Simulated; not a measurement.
Relaxed structure of CH3I on the (100) surface of InP, one molecule per 59.8 Å² (the molecule's atoms stand last):

```
CELL_PARAMETERS angstrom
7.73375 0.00000 0.00000
0.00000 7.73375 0.00000
0.00000 0.00000 25.58388
ATOMIC_POSITIONS crystal
In 0.25000 0.25000 0.31270
In 0.25000 0.75000 0.31270
In 0.75000 0.25000 0.31270
In 0.75000 0.75000 0.31270
P 0.50000 0.50000 0.31270
P 0.50000 0.00000 0.31270
P 0.00000 0.50000 0.31270
P 0.00000 0.00000 0.31270
In 0.50010 0.49988 0.42055
In 0.50008 0.00065 0.42055
In 0.99998 0.49976 0.42045
In 0.00042 0.99974 0.42050
P 0.74930 0.75059 0.41858
P 0.75008 0.24959 0.41982
P 0.25066 0.75026 0.41949
P 0.25036 0.24969 0.41837
In 0.75060 0.74977 0.52363
In 0.75110 0.24973 0.52509
In 0.25079 0.74938 0.52431
In 0.25079 0.24982 0.52539
P 0.00163 0.99512 0.52844
P 0.99944 0.49663 0.52841
P 0.50203 0.00371 0.52939
P 0.49988 0.50383 0.52847
C 0.31660 0.00682 0.66819
I 0.21328 0.26203 0.65573
H 0.38158 0.00682 0.70612
H 0.20763 0.91688 0.66721
H 0.40668 0.98371 0.63586
```

Level of theory: DFT PBE+D3(BJ), scalar-relativistic, plane waves, PAW. Settings: cutoff 420 eV, Γ-centred mesh 3×3×1 on the computed 29-atom cell, Gaussian smearing of 0.10 eV; no spin polarisation. A dipole correction removes the field between periodic images along c.

The slab and the molecular layer are also computed alone at these places.

Task: How does the adsorption energy per molecule split into interaction and deformation?

Result: E_ads = -0.472 eV: interaction of the rigid parts -0.471 eV, deformation of the slab +0.014 eV, deformation of the molecule with its lateral interactions -0.014 eV.

Task: How much charge moves across the plane at z = 14.91 Å, midway between slab and molecule?

Result: About 0.02 electrons a cell move down to the slab; half the integral of |Δρ| is 0.20 e.

Task: How does the density difference (whole less rigid parts, positive where electrons gather), summed over the plane, run along c?

Result:
```
z (Å)  Δρ (e/Å)
 6.11     0.000
 6.25     0.000
 6.54     0.000
 6.68     0.000
 6.96     0.000
 7.11     0.000
 7.39     0.000
 7.53     0.000
 7.82    -0.001
 7.96    -0.002
 8.24    -0.002
 8.39    -0.001
 8.67     0.000
 8.81     0.001
 8.95     0.001
 9.24     0.002
 9.38     0.002
 9.67     0.001
 9.81     0.000
10.09    -0.001
10.23    -0.001
10.52    -0.001
10.66    -0.001
10.94     0.000
11.09     0.001
11.37     0.000
11.51    -0.002
11.80    -0.004
11.94    -0.005
12.08    -0.004
12.37     0.001
12.51     0.004
12.79     0.009
12.93     0.009
13.22     0.012
13.36     0.013
13.64     0.002
13.79    -0.005
14.07    -0.013
14.21    -0.005
14.50     0.030
14.64     0.049
14.78     0.064
15.07     0.076
15.21     0.070
15.49     0.036
15.63     0.011
15.92    -0.043
16.06    -0.060
16.35    -0.051
16.49    -0.027
16.77     0.012
16.91     0.006
17.20    -0.015
17.34    -0.020
17.62    -0.033
17.77    -0.034
17.91    -0.030
18.19    -0.018
18.34    -0.013
18.62    -0.006
18.76    -0.004
19.05    -0.002
19.19    -0.001
19.47    -0.001
19.61     0.000
19.90     0.000
20.04     0.000
20.32     0.000
20.47     0.000
```

Spin polarisation was left out, and a magnetic state may lie lower.

The reference crystal is the rock-salt form of InP, which isn't its usual structure.

Wall time of the runs, where recorded: PBE+D3(BJ) cell relaxation (2 atoms), 4.3 s; PBE+D3(BJ) single point (3 runs, 5 to 29 atoms), 5.7 to 32 s each; PBE+D3(BJ) relaxation (4 runs, 5 to 29 atoms), 12 s to 18 min each. They ran on 4 threads of various Arm Neoverse and Intel Xeon processors. Launch command of the longest: `dft run input.yaml --threads 4 --pin off --max-ram 12288MiB --backend cpu --events-out ev --progress --plain --runs-dir out`. Each time covers all that its run computed. The hosts were shared, so the times are rough. The program was a development build.
